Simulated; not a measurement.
**LiPb: the effect of functional**

Crystal: LiPb.

```xyz
2
Lattice="2.4935 1.4396 2.0627 -2.4935 1.4396 2.0627 0.0000 -2.8792 2.0627" Properties=species:S:1:pos:R:3 pbc="T T T"
Pb    0.0000    0.0000    0.0000
Li    0.0000    0.0000    3.0940
```

Alike in all runs:

* Program: an electronic-structure code
* Task: band structure
* Potentials or basis: all-electron LAPW, scalar-relativistic
* Basis error allowed: 0.001 eV/atom
* k mesh: 8 × 8 × 8
* Occupations: fermi-dirac, width 0.05 eV
* Spin: no spin polarisation

```tsv
functional	cutoff	pressure (GPa)
LDA	150 eV (chosen from the basis error)	-2.3
PBE	149 eV (chosen from the basis error)	1.0
PBEsol	150 eV (chosen from the basis error)	-0.8
RPBE	149 eV (chosen from the basis error)	2.3
revPBE	149 eV (chosen from the basis error)	2.0
BLYP	150 eV (chosen from the basis error)	?
```

Q: What does the run with functional BLYP give?

A: Pressure 2.9 GPa.

Cost: 6 timed runs behind this (inputs of 2 atoms) took 12 to 13 s of wall time each (median 12 s), on one thread of Arm Neoverse V1. The hosts were shared, and the program was a development build.
